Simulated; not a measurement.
# A point defect in P$_{2}$Ru

Theory: DFT PBE, scalar-relativistic, plane waves, PAW. (420 eV cutoff, 3×3×3 k-mesh, Gaussian smearing of 0.01 eV, collinear spin)

Host crystal, relaxed:

```
P Ru
1.0
     5.14091    0.00000    0.00000
     0.00000    5.92178    0.00000
     0.00000    0.00000    2.89962
P Ru
4 2
Direct
  0.33766 0.87256 0.50000
  0.66234 0.12744 0.50000
  0.16234 0.37256 0.00000
  0.83766 0.62744 0.00000
  0.50000 0.50000 0.50000
  0.00000 0.00000 0.00000
```

Supercell of 48 atoms, rows in host cell vectors: -1 1 2; -1 -1 -2; 1 -1 2. Atoms relax at the host's cell, keeping the symmetry that the supercell leaves at the site. The cell is small, so energies carry finite-size errors of tenths of an eV. The host's Kohn–Sham gap is 0.49 eV. Atoms are taken from and returned to the elements' standard states. Charged cells are corrected for image charges with the computed static dielectric tensor (mean 32.1) and aligned with the host's potential at far atoms (alignment terms reach 0.18 eV). No band-filling term is added, and the Fermi level counts from the host's valence band top.

The defect is a foreign atom on a Ru site at (0.500, 0.500, 0.500) of the host cell.

```tsv
charge	E_f at the valence band top (eV)	over the neutral state (eV)	moment (μB)	largest move (Å)	atoms near the site
+1	1.07	0.20	1.88	0.05	4 P at 2.36 Å, 2 P at 2.40 Å, 2 Ru at 2.90 Å
0	0.87	0.00	2.00	0.05	4 P at 2.36 Å, 2 P at 2.40 Å, 2 Ru at 2.90 Å
```

Among the charges computed the stable one is 0 at the valence band top and stays so across the gap. In charge +1 the extra carrier would gain by moving to a band edge of the host, so it isn't bound in the gap. In charge +1 the cell has partly filled bands: a level of the defect may be part filled, the carrier may sit in the host's bands, or levels may cross between the k points, so transitions that involve it are doubtful. Fractional moments come from partly filled bands of the small cell.

Task: Which element is it? Judge by the nearest distance in charge 0 and covalent radii.
A. O
B. Cs
C. Y
D. Cr
E. Be

Result: D. The nearest neighbour is P at 2.36 Å, and the summed covalent radii with P are 2.03 Å for Be, 2.46 Å for Cr, 3.51 Å for Cs, 1.73 Å for O, 2.97 Å for Y, so Cr fits best. Bonds can miss such sums by a tenth of an ångström or more.

Cost: 6 of the runs behind this (inputs of 2 to 48 atoms) took 5.1 s to 5.5 min of wall time each (median 54 s), on 1 to 4 threads of Arm Neoverse N1 or Intel Xeon 6975P-C (Granite Rapids), where recorded. Among them: PBE single point, 91 s on 4 threads; PBE relaxation (2 runs), 3 to 5.5 min each on 4 threads. Launch command of the longest: `dft run input.yaml --threads 4 --pin off --max-ram 6144MiB --backend cpu --events-out ev --progress --plain --runs-dir out`. The times give a sense of scale, and aren't a controlled comparison. Some machines were shared, and the program was a development build.
